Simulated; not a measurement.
Crystal: NbRu.

```
Ru Nb
1.0
     3.18400    0.00000    0.00000
     0.00000    3.18400    0.00000
     0.00000    0.00000    3.18400
Ru Nb
1 1
Direct
  0.50000 0.50000 0.50000
  0.00000 0.00000 0.00000
```

```yaml
Program: an electronic-structure code
Task: relaxation of cell and atoms
Functional: PBE
Dispersion: D3(BJ)
Potentials_or_basis: built-in PAW
Cutoff: "420 eV (not typed: the program's choice for these potentials)"
k_mesh: 8 × 8 × 8
Occupations: fermi-dirac, width 0.05 eV
Spin: no spin polarisation
```

At the start: volume 16.14 Å³/atom.

**Question.** How do energy, volume and symmetry change on relaxing?

**Answer.** It ends after 4 steps and the volume is 15.52 Å³/atom (-3.8 %); space group Pm-3m (No. 221, to 0.05 Å).

The path:
```
step  energy change (eV)  largest force (eV/Å)  volume (Å³)
   1              0.0000                0.0000        32.28
   2             -0.0355                0.0000        31.20
   3             -0.0362                0.0000        31.04
   4             -0.0357                0.0000        31.04
```

Final structure:
```cif
data_structure
_symmetry_space_group_name_H-M 'P 1'
_symmetry_Int_Tables_number 1
_cell_length_a 3.1427
_cell_length_b 3.1427
_cell_length_c 3.1427
_cell_angle_alpha 90.000
_cell_angle_beta 90.000
_cell_angle_gamma 90.000
_cell_volume 31.04
loop_
_atom_site_label
_atom_site_type_symbol
_atom_site_fract_x
_atom_site_fract_y
_atom_site_fract_z
_atom_site_occupancy
Ru1 Ru 0.50000 0.50000 0.50000 1
Nb1 Nb 0.00000 0.00000 0.00000 1
```

Caveat: the plane-wave basis is chosen anew once the cell has moved, so the energies of steps on either side of that aren't comparable; pairwise dispersion overbinds metals, which lowers pressure and volume.

The PBE+D3(BJ) cell relaxation behind this (2 atoms in its input) took 4.8 s on 2 threads of Arm Neoverse V1, with a peak memory of 0.31 GiB. Command: `dft run input.yaml --threads 2 --pin off --max-ram 5632MiB --backend cpu --events-out ev --progress --plain --runs-dir out`. The host was shared, and the program was a development build.
